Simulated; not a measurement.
MgF₂: 25Mg nuclear quadrupole resonance

Cell: a Materials Project structure (computed, not necessarily an observed phase).

Space group Pa-3 (No. 205); a = 5.0123 Å.

| site | Wyckoff | site symmetry | x | y | z |
| --- | --- | --- | --- | --- | --- |
| Mg | 4a | .-3. | 0.0000 | 0.5000 | 0.5000 |
| F | 8c | .3. | 0.3399 | 0.1601 | 0.8399 |

One atom of each set is listed.

Method: Kohn–Sham DFT, r2SCAN, plane waves and PAW, scalar-relativistic, 500 eV cutoff, Γ-centred 5×5×5 k-points, Fermi–Dirac smearing 0.02 eV.

25Mg: I = 5/2, Q = 199.4 mb (year-2017 value). Static lattice, zero field.

Q: Predict the zero-field 25Mg lines of each site.

A: For I = 5/2 and η = 0 the lines are 3|C_Q|/20 and twice that; η pulls their ratio below 2.

```csv
site,atoms,V_zz (10²¹ V/m²),C_Q (MHz),η,line frequencies (MHz)
Mg,4,1.30,6.26,0.00,"0.939, 1.88"
```

An axis of threefold or higher order runs through Mg, so V_zz lies along it and η is zero.

At this cell the principal stresses reach 5 GPa in size with r2SCAN, which can matter for small gradients.

Timing: the run behind this (12 atoms in its input) needed 18 s on one thread of Intel Xeon Platinum 8375C (Ice Lake). Command: `dft run input.yaml --threads 1 --pin off --max-ram 2560MiB --backend cpu --events-out ev --progress --plain --runs-dir out`. The host was shared with other jobs. The program was a development build.
